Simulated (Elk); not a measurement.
# AgI in Elk: the effect of functional

AgI:

```
CELL_PARAMETERS angstrom
0.00000 3.08450 3.08450
3.08450 0.00000 3.08450
3.08450 3.08450 0.00000
ATOMIC_POSITIONS crystal
I 0.50000 0.50000 0.50000
Ag 0.00000 0.00000 0.00000
```

Measurements of this composition are mostly on another form, of space group No. 229.

Alike in all runs:

- Program: Elk 11.2.3 (patched build)
- Task: band structure
- Potentials or basis: APW+lo
- rgkmax: 8
- k mesh: 8 × 8 × 8
- Occupations: fermi-dirac, width 0.05 eV
- Spin: no spin polarisation

```csv
functional,gap on the mesh (eV)
PBEsol,0.61
LDA,0.51
TB-mBJ,?
```

Task: What does the run with functional TB-mBJ give?

Result: gap on the mesh 2.30 eV.

Caveats: spin-orbit coupling is left out, which moves the levels of the heavy elements; some core charge leaks from the spheres; this is a model potential without an energy functional, so only levels have meaning (some runs).

Wall-clock times with 2 atoms in the input: LDA band structure, 12 s; PBEsol band structure, 12 s; TB-mBJ band structure, 1.9 min. They ran on 4 threads of Arm Neoverse V1. Launch command: `OMP_NUM_THREADS=4 elk`. This isn't a like-for-like benchmark. The hosts were shared, so the times are rough.
